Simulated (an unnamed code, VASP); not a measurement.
# InAs in two plane-wave programs, part 2 of 3

Wanted: the spread between two codes on one cell, functional and k mesh. The structure shown is the start of the unnamed-code relaxation below; VASP solves that cell, so the two are compared at the walk's first step.

VASP 6.6.1 and the unnamed code.

So far: The starting structure; the unnamed code: relaxation, r2SCAN.

## Step 3: VASP: single point, r2SCAN, start cell

Level of this step: r2SCAN; plane waves and PAW (As, In_d) (VASP).

The same cell, functional, mesh and smearing now go to VASP, with its own data sets.

Lines of VASP's logs that name or quote its potential files are left out.

INCAR

```
SYSTEM = InAs
PREC = Accurate
ENCUT = 440
EDIFF = 1E-06
NELM = 120
ISMEAR = 0
SIGMA = 0.01
LREAL = .FALSE.
ALGO = Normal
METAGGA = R2SCAN
LASPH = .TRUE.
NBANDS = 15
LORBIT = 11
LWAVE = .FALSE.
LCHARG = .FALSE.
ISIF = 2
ISYM = 2
GGA_COMPAT = .FALSE.
EFERMI = MIDGAP
LMIXTAU = .TRUE.
KPAR = 2
```

POSCAR

```
InAs
1.0
    0.1185690000      3.0506090000      3.0506090000
    3.0506090000      0.1185690000      3.0506090000
    3.0506090000      3.0506090000      0.1185690000
As In
1 1
Direct
    0.7527304392      0.7527304392      0.7527304392
    0.9972695206      0.9972695206      0.9972695206
```

KPOINTS

```
Points of the shifted mesh
1728
Reciprocal
 0.0416666667  0.0416666667  0.0416666667 1
 0.0416666667  0.0416666667  0.1250000000 1
 0.0416666667  0.0416666667  0.2083333333 1
 0.0416666667  0.0416666667  0.2916666667 1
 0.0416666667  0.0416666667  0.3750000000 1
 0.0416666667  0.0416666667  0.4583333333 1
 0.0416666667  0.0416666667  0.5416666667 1
 0.0416666667  0.0416666667  0.6250000000 1
 0.0416666667  0.0416666667  0.7083333333 1
 0.0416666667  0.0416666667  0.7916666667 1
 0.0416666667  0.0416666667  0.8750000000 1
 0.0416666667  0.0416666667  0.9583333333 1
 0.0416666667  0.1250000000  0.0416666667 1
 0.0416666667  0.1250000000  0.1250000000 1
 0.0416666667  0.1250000000  0.2083333333 1
 0.0416666667  0.1250000000  0.2916666667 1
 0.0416666667  0.1250000000  0.3750000000 1
 0.0416666667  0.1250000000  0.4583333333 1
 0.0416666667  0.1250000000  0.5416666667 1
 0.0416666667  0.1250000000  0.6250000000 1
 0.0416666667  0.1250000000  0.7083333333 1
 0.0416666667  0.1250000000  0.7916666667 1
 0.0416666667  0.1250000000  0.8750000000 1
 0.0416666667  0.1250000000  0.9583333333 1
 0.0416666667  0.2083333333  0.0416666667 1
 0.0416666667  0.2083333333  0.1250000000 1
 0.0416666667  0.2083333333  0.2083333333 1
 0.0416666667  0.2083333333  0.2916666667 1
 0.0416666667  0.2083333333  0.3750000000 1
 0.0416666667  0.2083333333  0.4583333333 1
 0.0416666667  0.2083333333  0.5416666667 1
 0.0416666667  0.2083333333  0.6250000000 1
 0.0416666667  0.2083333333  0.7083333333 1
 0.0416666667  0.2083333333  0.7916666667 1
 0.0416666667  0.2083333333  0.8750000000 1
 0.0416666667  0.2083333333  0.9583333333 1
 0.0416666667  0.2916666667  0.0416666667 1
 0.0416666667  0.2916666667  0.1250000000 1
 0.0416666667  0.2916666667  0.2083333333 1
 0.0416666667  0.2916666667  0.2916666667 1
 0.0416666667  0.2916666667  0.3750000000 1
 0.0416666667  0.2916666667  0.4583333333 1
 0.0416666667  0.2916666667  0.5416666667 1
 0.0416666667  0.2916666667  0.6250000000 1
 0.0416666667  0.2916666667  0.7083333333 1
 0.0416666667  0.2916666667  0.7916666667 1
 0.0416666667  0.2916666667  0.8750000000 1
 0.0416666667  0.2916666667  0.9583333333 1
 0.0416666667  0.3750000000  0.0416666667 1
 0.0416666667  0.3750000000  0.1250000000 1
 0.0416666667  0.3750000000  0.2083333333 1
 0.0416666667  0.3750000000  0.2916666667 1
 0.0416666667  0.3750000000  0.3750000000 1
 0.0416666667  0.3750000000  0.4583333333 1
 0.0416666667  0.3750000000  0.5416666667 1
 0.0416666667  0.3750000000  0.6250000000 1
 0.0416666667  0.3750000000  0.7083333333 1
 0.0416666667  0.3750000000  0.7916666667 1
 0.0416666667  0.3750000000  0.8750000000 1
 0.0416666667  0.3750000000  0.9583333333 1
 0.0416666667  0.4583333333  0.0416666667 1
 0.0416666667  0.4583333333  0.1250000000 1
 0.0416666667  0.4583333333  0.2083333333 1
 0.0416666667  0.4583333333  0.2916666667 1
 0.0416666667  0.4583333333  0.3750000000 1
 0.0416666667  0.4583333333  0.4583333333 1
 0.0416666667  0.4583333333  0.5416666667 1
 0.0416666667  0.4583333333  0.6250000000 1
 0.0416666667  0.4583333333  0.7083333333 1
 0.0416666667  0.4583333333  0.7916666667 1
 0.0416666667  0.4583333333  0.8750000000 1
 0.0416666667  0.4583333333  0.9583333333 1
 0.0416666667  0.5416666667  0.0416666667 1
 0.0416666667  0.5416666667  0.1250000000 1
 0.0416666667  0.5416666667  0.2083333333 1
 0.0416666667  0.5416666667  0.2916666667 1
 0.0416666667  0.5416666667  0.3750000000 1
 0.0416666667  0.5416666667  0.4583333333 1
 0.0416666667  0.5416666667  0.5416666667 1
 0.0416666667  0.5416666667  0.6250000000 1
 0.0416666667  0.5416666667  0.7083333333 1
 0.0416666667  0.5416666667  0.7916666667 1
 0.0416666667  0.5416666667  0.8750000000 1
 0.0416666667  0.5416666667  0.9583333333 1
 0.0416666667  0.6250000000  0.0416666667 1
 0.0416666667  0.6250000000  0.1250000000 1
 0.0416666667  0.6250000000  0.2083333333 1
 0.0416666667  0.6250000000  0.2916666667 1
 0.0416666667  0.6250000000  0.3750000000 1
 0.0416666667  0.6250000000  0.4583333333 1
 0.0416666667  0.6250000000  0.5416666667 1
 0.0416666667  0.6250000000  0.6250000000 1
 0.0416666667  0.6250000000  0.7083333333 1
 0.0416666667  0.6250000000  0.7916666667 1
 0.0416666667  0.6250000000  0.8750000000 1
 0.0416666667  0.6250000000  0.9583333333 1
 0.0416666667  0.7083333333  0.0416666667 1
 0.0416666667  0.7083333333  0.1250000000 1
 0.0416666667  0.7083333333  0.2083333333 1
 0.0416666667  0.7083333333  0.2916666667 1
 0.0416666667  0.7083333333  0.3750000000 1
 0.0416666667  0.7083333333  0.4583333333 1
 0.0416666667  0.7083333333  0.5416666667 1
 0.0416666667  0.7083333333  0.6250000000 1
 0.0416666667  0.7083333333  0.7083333333 1
 0.0416666667  0.7083333333  0.7916666667 1
 0.0416666667  0.7083333333  0.8750000000 1
 0.0416666667  0.7083333333  0.9583333333 1
 0.0416666667  0.7916666667  0.0416666667 1
 0.0416666667  0.7916666667  0.1250000000 1
 0.0416666667  0.7916666667  0.2083333333 1
 0.0416666667  0.7916666667  0.2916666667 1
[... 1390 lines left out ...]
 0.8750000000  0.4583333333  0.1250000000 1
 0.8750000000  0.4583333333  0.2083333333 1
 0.8750000000  0.4583333333  0.2916666667 1
 0.8750000000  0.4583333333  0.3750000000 1
 0.8750000000  0.4583333333  0.4583333333 1
 0.8750000000  0.4583333333  0.5416666667 1
 0.8750000000  0.4583333333  0.6250000000 1
 0.8750000000  0.4583333333  0.7083333333 1
 0.8750000000  0.4583333333  0.7916666667 1
 0.8750000000  0.4583333333  0.8750000000 1
 0.8750000000  0.4583333333  0.9583333333 1
 0.8750000000  0.5416666667  0.0416666667 1
 0.8750000000  0.5416666667  0.1250000000 1
 0.8750000000  0.5416666667  0.2083333333 1
 0.8750000000  0.5416666667  0.2916666667 1
 0.8750000000  0.5416666667  0.3750000000 1
 0.8750000000  0.5416666667  0.4583333333 1
 0.8750000000  0.5416666667  0.5416666667 1
 0.8750000000  0.5416666667  0.6250000000 1
 0.8750000000  0.5416666667  0.7083333333 1
 0.8750000000  0.5416666667  0.7916666667 1
 0.8750000000  0.5416666667  0.8750000000 1
 0.8750000000  0.5416666667  0.9583333333 1
 0.8750000000  0.6250000000  0.0416666667 1
 0.8750000000  0.6250000000  0.1250000000 1
 0.8750000000  0.6250000000  0.2083333333 1
 0.8750000000  0.6250000000  0.2916666667 1
 0.8750000000  0.6250000000  0.3750000000 1
 0.8750000000  0.6250000000  0.4583333333 1
 0.8750000000  0.6250000000  0.5416666667 1
 0.8750000000  0.6250000000  0.6250000000 1
 0.8750000000  0.6250000000  0.7083333333 1
 0.8750000000  0.6250000000  0.7916666667 1
 0.8750000000  0.6250000000  0.8750000000 1
 0.8750000000  0.6250000000  0.9583333333 1
 0.8750000000  0.7083333333  0.0416666667 1
 0.8750000000  0.7083333333  0.1250000000 1
 0.8750000000  0.7083333333  0.2083333333 1
 0.8750000000  0.7083333333  0.2916666667 1
 0.8750000000  0.7083333333  0.3750000000 1
 0.8750000000  0.7083333333  0.4583333333 1
 0.8750000000  0.7083333333  0.5416666667 1
 0.8750000000  0.7083333333  0.6250000000 1
 0.8750000000  0.7083333333  0.7083333333 1
 0.8750000000  0.7083333333  0.7916666667 1
 0.8750000000  0.7083333333  0.8750000000 1
 0.8750000000  0.7083333333  0.9583333333 1
 0.8750000000  0.7916666667  0.0416666667 1
 0.8750000000  0.7916666667  0.1250000000 1
 0.8750000000  0.7916666667  0.2083333333 1
 0.8750000000  0.7916666667  0.2916666667 1
 0.8750000000  0.7916666667  0.3750000000 1
 0.8750000000  0.7916666667  0.4583333333 1
 0.8750000000  0.7916666667  0.5416666667 1
 0.8750000000  0.7916666667  0.6250000000 1
 0.8750000000  0.7916666667  0.7083333333 1
 0.8750000000  0.7916666667  0.7916666667 1
 0.8750000000  0.7916666667  0.8750000000 1
 0.8750000000  0.7916666667  0.9583333333 1
 0.8750000000  0.8750000000  0.0416666667 1
 0.8750000000  0.8750000000  0.1250000000 1
 0.8750000000  0.8750000000  0.2083333333 1
 0.8750000000  0.8750000000  0.2916666667 1
 0.8750000000  0.8750000000  0.3750000000 1
 0.8750000000  0.8750000000  0.4583333333 1
 0.8750000000  0.8750000000  0.5416666667 1
 0.8750000000  0.8750000000  0.6250000000 1
 0.8750000000  0.8750000000  0.7083333333 1
 0.8750000000  0.8750000000  0.7916666667 1
 0.8750000000  0.8750000000  0.8750000000 1
 0.8750000000  0.8750000000  0.9583333333 1
 0.8750000000  0.9583333333  0.0416666667 1
 0.8750000000  0.9583333333  0.1250000000 1
 0.8750000000  0.9583333333  0.2083333333 1
 0.8750000000  0.9583333333  0.2916666667 1
 0.8750000000  0.9583333333  0.3750000000 1
 0.8750000000  0.9583333333  0.4583333333 1
 0.8750000000  0.9583333333  0.5416666667 1
 0.8750000000  0.9583333333  0.6250000000 1
 0.8750000000  0.9583333333  0.7083333333 1
 0.8750000000  0.9583333333  0.7916666667 1
 0.8750000000  0.9583333333  0.8750000000 1
 0.8750000000  0.9583333333  0.9583333333 1
 0.9583333333  0.0416666667  0.0416666667 1
 0.9583333333  0.0416666667  0.1250000000 1
 0.9583333333  0.0416666667  0.2083333333 1
 0.9583333333  0.0416666667  0.2916666667 1
 0.9583333333  0.0416666667  0.3750000000 1
 0.9583333333  0.0416666667  0.4583333333 1
 0.9583333333  0.0416666667  0.5416666667 1
 0.9583333333  0.0416666667  0.6250000000 1
 0.9583333333  0.0416666667  0.7083333333 1
 0.9583333333  0.0416666667  0.7916666667 1
 0.9583333333  0.0416666667  0.8750000000 1
 0.9583333333  0.0416666667  0.9583333333 1
 0.9583333333  0.1250000000  0.0416666667 1
 0.9583333333  0.1250000000  0.1250000000 1
 0.9583333333  0.1250000000  0.2083333333 1
 0.9583333333  0.1250000000  0.2916666667 1
 0.9583333333  0.1250000000  0.3750000000 1
 0.9583333333  0.1250000000  0.4583333333 1
 0.9583333333  0.1250000000  0.5416666667 1
 0.9583333333  0.1250000000  0.6250000000 1
 0.9583333333  0.1250000000  0.7083333333 1
 0.9583333333  0.1250000000  0.7916666667 1
 0.9583333333  0.1250000000  0.8750000000 1
 0.9583333333  0.1250000000  0.9583333333 1
 0.9583333333  0.2083333333  0.0416666667 1
 0.9583333333  0.2083333333  0.1250000000 1
 0.9583333333  0.2083333333  0.2083333333 1
 0.9583333333  0.2083333333  0.2916666667 1
 0.9583333333  0.2083333333  0.3750000000 1
 0.9583333333  0.2083333333  0.4583333333 1
 0.9583333333  0.2083333333  0.5416666667 1
 0.9583333333  0.2083333333  0.6250000000 1
 0.9583333333  0.2083333333  0.7083333333 1
 0.9583333333  0.2083333333  0.7916666667 1
 0.9583333333  0.2083333333  0.8750000000 1
 0.9583333333  0.2083333333  0.9583333333 1
 0.9583333333  0.2916666667  0.0416666667 1
 0.9583333333  0.2916666667  0.1250000000 1
 0.9583333333  0.2916666667  0.2083333333 1
 0.9583333333  0.2916666667  0.2916666667 1
 0.9583333333  0.2916666667  0.3750000000 1
 0.9583333333  0.2916666667  0.4583333333 1
 0.9583333333  0.2916666667  0.5416666667 1
 0.9583333333  0.2916666667  0.6250000000 1
 0.9583333333  0.2916666667  0.7083333333 1
 0.9583333333  0.2916666667  0.7916666667 1
 0.9583333333  0.2916666667  0.8750000000 1
 0.9583333333  0.2916666667  0.9583333333 1
 0.9583333333  0.3750000000  0.0416666667 1
 0.9583333333  0.3750000000  0.1250000000 1
 0.9583333333  0.3750000000  0.2083333333 1
 0.9583333333  0.3750000000  0.2916666667 1
 0.9583333333  0.3750000000  0.3750000000 1
 0.9583333333  0.3750000000  0.4583333333 1
 0.9583333333  0.3750000000  0.5416666667 1
 0.9583333333  0.3750000000  0.6250000000 1
 0.9583333333  0.3750000000  0.7083333333 1
 0.9583333333  0.3750000000  0.7916666667 1
 0.9583333333  0.3750000000  0.8750000000 1
 0.9583333333  0.3750000000  0.9583333333 1
 0.9583333333  0.4583333333  0.0416666667 1
 0.9583333333  0.4583333333  0.1250000000 1
 0.9583333333  0.4583333333  0.2083333333 1
 0.9583333333  0.4583333333  0.2916666667 1
 0.9583333333  0.4583333333  0.3750000000 1
 0.9583333333  0.4583333333  0.4583333333 1
 0.9583333333  0.4583333333  0.5416666667 1
 0.9583333333  0.4583333333  0.6250000000 1
 0.9583333333  0.4583333333  0.7083333333 1
 0.9583333333  0.4583333333  0.7916666667 1
 0.9583333333  0.4583333333  0.8750000000 1
 0.9583333333  0.4583333333  0.9583333333 1
 0.9583333333  0.5416666667  0.0416666667 1
 0.9583333333  0.5416666667  0.1250000000 1
 0.9583333333  0.5416666667  0.2083333333 1
 0.9583333333  0.5416666667  0.2916666667 1
 0.9583333333  0.5416666667  0.3750000000 1
 0.9583333333  0.5416666667  0.4583333333 1
 0.9583333333  0.5416666667  0.5416666667 1
 0.9583333333  0.5416666667  0.6250000000 1
 0.9583333333  0.5416666667  0.7083333333 1
 0.9583333333  0.5416666667  0.7916666667 1
 0.9583333333  0.5416666667  0.8750000000 1
 0.9583333333  0.5416666667  0.9583333333 1
 0.9583333333  0.6250000000  0.0416666667 1
 0.9583333333  0.6250000000  0.1250000000 1
 0.9583333333  0.6250000000  0.2083333333 1
 0.9583333333  0.6250000000  0.2916666667 1
 0.9583333333  0.6250000000  0.3750000000 1
 0.9583333333  0.6250000000  0.4583333333 1
 0.9583333333  0.6250000000  0.5416666667 1
 0.9583333333  0.6250000000  0.6250000000 1
 0.9583333333  0.6250000000  0.7083333333 1
 0.9583333333  0.6250000000  0.7916666667 1
 0.9583333333  0.6250000000  0.8750000000 1
 0.9583333333  0.6250000000  0.9583333333 1
 0.9583333333  0.7083333333  0.0416666667 1
 0.9583333333  0.7083333333  0.1250000000 1
 0.9583333333  0.7083333333  0.2083333333 1
 0.9583333333  0.7083333333  0.2916666667 1
 0.9583333333  0.7083333333  0.3750000000 1
 0.9583333333  0.7083333333  0.4583333333 1
 0.9583333333  0.7083333333  0.5416666667 1
 0.9583333333  0.7083333333  0.6250000000 1
 0.9583333333  0.7083333333  0.7083333333 1
 0.9583333333  0.7083333333  0.7916666667 1
 0.9583333333  0.7083333333  0.8750000000 1
 0.9583333333  0.7083333333  0.9583333333 1
 0.9583333333  0.7916666667  0.0416666667 1
 0.9583333333  0.7916666667  0.1250000000 1
 0.9583333333  0.7916666667  0.2083333333 1
 0.9583333333  0.7916666667  0.2916666667 1
 0.9583333333  0.7916666667  0.3750000000 1
 0.9583333333  0.7916666667  0.4583333333 1
 0.9583333333  0.7916666667  0.5416666667 1
 0.9583333333  0.7916666667  0.6250000000 1
 0.9583333333  0.7916666667  0.7083333333 1
 0.9583333333  0.7916666667  0.7916666667 1
 0.9583333333  0.7916666667  0.8750000000 1
 0.9583333333  0.7916666667  0.9583333333 1
 0.9583333333  0.8750000000  0.0416666667 1
 0.9583333333  0.8750000000  0.1250000000 1
 0.9583333333  0.8750000000  0.2083333333 1
 0.9583333333  0.8750000000  0.2916666667 1
 0.9583333333  0.8750000000  0.3750000000 1
 0.9583333333  0.8750000000  0.4583333333 1
 0.9583333333  0.8750000000  0.5416666667 1
 0.9583333333  0.8750000000  0.6250000000 1
 0.9583333333  0.8750000000  0.7083333333 1
 0.9583333333  0.8750000000  0.7916666667 1
 0.9583333333  0.8750000000  0.8750000000 1
 0.9583333333  0.8750000000  0.9583333333 1
 0.9583333333  0.9583333333  0.0416666667 1
 0.9583333333  0.9583333333  0.1250000000 1
 0.9583333333  0.9583333333  0.2083333333 1
 0.9583333333  0.9583333333  0.2916666667 1
 0.9583333333  0.9583333333  0.3750000000 1
 0.9583333333  0.9583333333  0.4583333333 1
 0.9583333333  0.9583333333  0.5416666667 1
 0.9583333333  0.9583333333  0.6250000000 1
 0.9583333333  0.9583333333  0.7083333333 1
 0.9583333333  0.9583333333  0.7916666667 1
 0.9583333333  0.9583333333  0.8750000000 1
 0.9583333333  0.9583333333  0.9583333333 1
```

The projector-augmented-wave data sets are As and In_d (PBE family, release 64).

Run with:

```sh
mpirun -np 2 vasp_std
```

The log of the run:

```text
[banner, memory and clock lines left out]
running    2 mpi-ranks, on    1 nodes
 distrk:  each k-point on    1 cores,    2 groups
 distr:  one band on    1 cores,    1 groups

 POSCAR found type information on POSCAR AsIn
 POSCAR found :  2 types and       2 ions
|                                                                             |
|               ----> ADVICE to this user running VASP <----                  |
|                                                                             |
|     You enforced a specific xc type in the INCAR file but a different       |
|     [... a line on the potential file left out ...]
|     I HOPE YOU KNOW WHAT YOU ARE DOING!                                     |
|                                                                             |

 LDA part: xc-table for (None), standard interpolation
 POSCAR, INCAR and KPOINTS ok, starting setup
 FFT: planning ... GRIDC
 FFT: planning ... GRID_SOFT
 FFT: planning ... GRID
 WAVECAR not read
 entering main loop
       N       E                     dE             d eps       ncg     rms          rms(c)
DAV:   1     0.784195945452E+02    0.78420E+02   -0.78352E+03 52038   0.119E+03
DAV:   2    -0.338991982815E+02   -0.11232E+03   -0.10816E+03 57013   0.294E+02
DAV:   3    -0.411738928949E+02   -0.72747E+01   -0.72414E+01 66477   0.788E+01
DAV:   4    -0.413621163345E+02   -0.18822E+00   -0.18818E+00 66757   0.139E+01
DAV:   5    -0.413702758327E+02   -0.81595E-02   -0.81593E-02 77078   0.234E+00    0.657E+00
DAV:   6    -0.379621247250E+02    0.34082E+01   -0.19748E+00 64433   0.328E+01    0.328E+00
DAV:   7    -0.379158263777E+02    0.46298E-01   -0.61824E-01 57902   0.108E+01    0.165E+00
DAV:   8    -0.379261012124E+02   -0.10275E-01   -0.37636E-01 52001   0.721E+00    0.108E+00
DAV:   9    -0.379390667512E+02   -0.12966E-01   -0.20799E-02 70306   0.152E+00    0.821E-01
DAV:  10    -0.379282049222E+02    0.10862E-01   -0.15060E-01 52015   0.379E+00    0.362E-01
DAV:  11    -0.379805312367E+02   -0.52326E-01   -0.35659E-02 51847   0.173E+00    0.259E-01
DAV:  12    -0.379807561926E+02   -0.22496E-03   -0.79649E-03 53429   0.934E-01    0.214E-01
DAV:  13    -0.379815260726E+02   -0.76988E-03   -0.14081E-03 59057   0.379E-01    0.667E-02
DAV:  14    -0.379828767962E+02   -0.13507E-02   -0.73696E-04 55641   0.254E-01    0.376E-02
DAV:  15    -0.379828581714E+02    0.18625E-04   -0.12035E-04 69599   0.125E-01    0.259E-02
DAV:  16    -0.379828868253E+02   -0.28654E-04   -0.16866E-05 57895   0.370E-02    0.184E-02
DAV:  17    -0.379828823739E+02    0.44514E-05   -0.10094E-05 56292   0.307E-02    0.179E-02
DAV:  18    -0.379828857350E+02   -0.33611E-05   -0.98879E-06 65707   0.275E-02    0.106E-02
DAV:  19    -0.379828903181E+02   -0.45832E-05   -0.15423E-05 57783   0.353E-02    0.118E-02
DAV:  20    -0.379828912839E+02   -0.96579E-06   -0.62641E-07 51183   0.664E-03
   1 F= -.37982891E+02 E0= -.37982891E+02  d E =0.000000E+00
```

(Continued in part 3 of 3.)

[Lines on the potential files, build, host, timing and source positions are cut from VASP's logs without a mark.]

[Logs are printed without paths, hosts, clocks, repeated set-up lines and the standing remarks that a program may print on its own settings, such as how far it seeks lower states.]

[Hosts, paths, dates, database ids (printed as entryN), source tags and the programs' standing remarks are cut or masked in the printed files.]

[VASP runs that did not converge can be left out without a line of their own.]
